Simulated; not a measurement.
One structure type (Fm-3m), one member withheld

The calculation used DFT, PBE, all-electron LAPW, scalar-relativistic.

All cells have space group Fm-3m and are held fixed (conventional cell and sites). Prototypes and MP cells are computed structures that needn't be known or stable phases of these compounds. Gaps are the smallest over the k mesh and a high-symmetry path; Bader charges come from PAW runs of the same cells. Semilocal functionals give too small gaps and can close them; gaps under 0.4 eV may also close off the mesh. Rows with a moment start ferromagnetic; other orders may lie lower, and can open a gap.

Spin–orbit coupling is left out, though it moves levels of the heavy atoms by tenths of an eV or more.

Semilocal functionals without a Hubbard term describe localised f shells poorly; where the shell is localised, the real material differs.

Rb3Bi: a = 9.14 Å, b = 9.14 Å, c = 9.14 Å; Bi 4a (0.000 0.000 0.000), Rb 4b (0.500 0.000 0.000), Rb 8c (0.250 0.750 0.750); 7×7×7 mesh, smearing 0.05 eV, D03 type, relaxed by us
GdMg3: a = 7.31 Å, b = 7.31 Å, c = 7.31 Å; Gd 4a (0.000 0.000 0.000), Mg 4b (0.500 0.000 0.000), Mg 8c (0.250 0.750 0.750); 8×8×8 mesh, smearing 0.03 eV, COD 1523327, reported
Cs3Bi: a = 9.51 Å, b = 9.51 Å, c = 9.51 Å; Bi 4a (0.000 0.000 0.000), Cs 4b (0.500 0.000 0.000), Cs 8c (0.250 0.750 0.750); 7×7×7 mesh, smearing 0.08 eV, D03 type, relaxed by us
Li3Pb: a = 6.69 Å, b = 6.69 Å, c = 6.69 Å; Li 4b (0.500 0.000 0.000), Li 8c (0.250 0.750 0.750), Pb 4a (0.000 0.000 0.000); 11×11×11 mesh, smearing 0.05 eV, COD 1523128, reported
Li3Bi: a = 6.73 Å, b = 6.73 Å, c = 6.73 Å; Bi 4a (0.000 0.000 0.000), Li 4b (0.500 0.000 0.000), Li 8c (0.250 0.750 0.750); 11×11×11 mesh, smearing 0.08 eV, D03 type, relaxed by us
Li3Au: a = 6.30 Å, b = 6.30 Å, c = 6.30 Å; Li 8c (0.250 0.750 0.750), Li 4b (0.500 0.000 0.000), Au 4a (0.000 0.000 0.000); 10×10×10 mesh, smearing 0.05 eV, COD 1510223, reported

```json
{"compound": "Rb3Bi", "P (GPa)": "0.0", "gap (eV)": "none", "cell moment (μB)": "unpolarised run", "Bader charges (e)": "Bi -1.88, Rb +0.66, Rb +0.61"}
{"compound": "Cs3Bi", "P (GPa)": "0.0", "gap (eV)": "0.21", "cell moment (μB)": "unpolarised run", "Bader charges (e)": "Bi -1.76, Cs +0.63, Cs +0.57"}
{"compound": "Li3Pb", "P (GPa)": "0.2", "gap (eV)": "none", "cell moment (μB)": "unpolarised run", "Bader charges (e)": "Li +0.83, Li +0.82, Pb -2.47"}
{"compound": "Li3Bi", "P (GPa)": "0.0", "gap (eV)": "0.38", "cell moment (μB)": "unpolarised run", "Bader charges (e)": "Bi -2.51, Li +0.85, Li +0.83"}
{"compound": "Li3Au", "P (GPa)": "-0.1", "gap (eV)": "none", "cell moment (μB)": "unpolarised run", "Bader charges (e)": "Li +0.83, Li +0.83, Au -2.48"}
```

(1) Predict the row of GdMg3 (spin-polarised from parallel starts).

Answers

(1) P (GPa): 0.8, gap (eV): none, cell moment (μB): 7.2, Bader charges (e): Gd +0.40, Mg +0.77, Mg -0.58.

Run times: 12 timed runs behind this (inputs of 4 atoms) took 16 s to 2.7 min of wall time each (median 28 s), on one thread (processor not recorded). The program was a development build.
